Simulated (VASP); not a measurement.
Here is a VASP 6.6.1 calculation.

The input INCAR:

```
SYSTEM = LaSb
PREC = Accurate
ENCUT = 520
EDIFF = 1E-7
ISMEAR = -1
SIGMA = 0.05
LREAL = .FALSE.
LASPH = .TRUE.
NELM = 80
ALGO = Normal
ISIF = 2
LWAVE = .FALSE.
LCHARG = .TRUE.
GGA = PE
LELF = .TRUE.
LVHAR = .TRUE.
NBANDS = 15
```

KPOINTS

```
Automatic mesh
0
G
  7 7 8
  0 0 0
```

File POSCAR:

```
LaSb
1.0
    4.1704960000      0.0000000000      0.0000000000
    0.0000000000      4.1704960000      0.0000000000
    0.0000000000      0.0000000000      3.5037070000
La Sb
1 1
Direct
   -0.0043810000     -0.0090790000     -0.0015600000
    0.5101950000      0.5012210000      0.5014440000
```

Potentials or basis: VASP PAW PBE potentials, release 64 (La, Sb).

Launch:

```sh
$ cat potpaw_PBE.64/La/POTCAR potpaw_PBE.64/Sb/POTCAR > POTCAR
$ mpirun -np 1 vasp_std > vasp.out
```

(1) Estimate the pressure.

(2) What does it give for the largest force?

## Answers

(1) 0.0 GPa.

(2) 0.238 eV/Å.

Cost: the PBE single point behind this (2 atoms in its input) took 2.5 min of wall time on one MPI rank of Intel Xeon Platinum 8488C (Sapphire Rapids). The host was shared with other jobs.
